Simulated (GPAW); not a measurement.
Wanted: an ASE script for a GPAW 26.7.0 run.

```yaml
Task: single point
Functional: PBE
Potentials_or_basis: GPAW PAW data sets (gpaw-data 1.2.1)
Cutoff: 500 eV
Basis: pw
k_mesh: 9 × 9 × 9
Occupations: fermi-dirac, width 0.05 eV
Spin: no spin polarisation
Maxiter: 120
Convergence: default
```

The structure of Si lies in Si.xyz:

```xyz
2
Lattice="-2.3713723045 2.3713723045 1.3292653899 2.3713723045 -2.3713723045 1.3292653899 2.3713723045 2.3713723045 -1.3292653899" Properties=species:S:1:pos:R:3 pbc="T T T"
Si     0.0000000000      0.0000000000      1.3292653899
Si     2.3713723045      0.0000000000      0.6646326950
```

This isn't the form of Si at room conditions, which is diamond.

The input as run:

run.py

```python
from ase.dft.bandgap import bandgap
from ase.io import read, write
from ase.units import GPa
from gpaw import GPAW, PW

atoms = read('Si.xyz')

calc = GPAW(mode=PW(500),
            xc='PBE',
            kpts={'size': (9, 9, 9), 'gamma': True},
            occupations={'name': 'fermi-dirac', 'width': 0.05},
            nbands=11,
            maxiter=120,
            txt='gpaw.txt')
atoms.calc = calc
energy = atoms.get_potential_energy()
forces = atoms.get_forces()
stress = atoms.get_stress()
calc.write('gs.gpw')
write('result.traj', atoms)
print(f'Energy: {energy:.6f} eV')
print('Forces (eV/A):')
print(forces.round(4))
print('Stress (GPa):', (stress / GPa).round(3))
print('Fermi level:', round(calc.get_fermi_level(), 4), 'eV')
print(f'Gap: {bandgap(calc)[0]:.4f} eV, direct: {bandgap(calc, direct=True)[0]:.4f} eV')
```

Potentials or basis: GPAW PAW data sets (gpaw-data 1.2.1), pw.

Run with:

```console
$ OMP_NUM_THREADS=1 python run.py
```

Results of the run:

```
Pressure               : 3.8 GPa
Band gap on the k mesh : none (metal or under the smearing width)
```

Caveat: the cutoff is short for stress and forces, so pressures can be off by a GPa or more.

It took 8.2 s on 1 thread of Arm Neoverse V2, with other jobs on the host, peak memory 0.14 GiB.
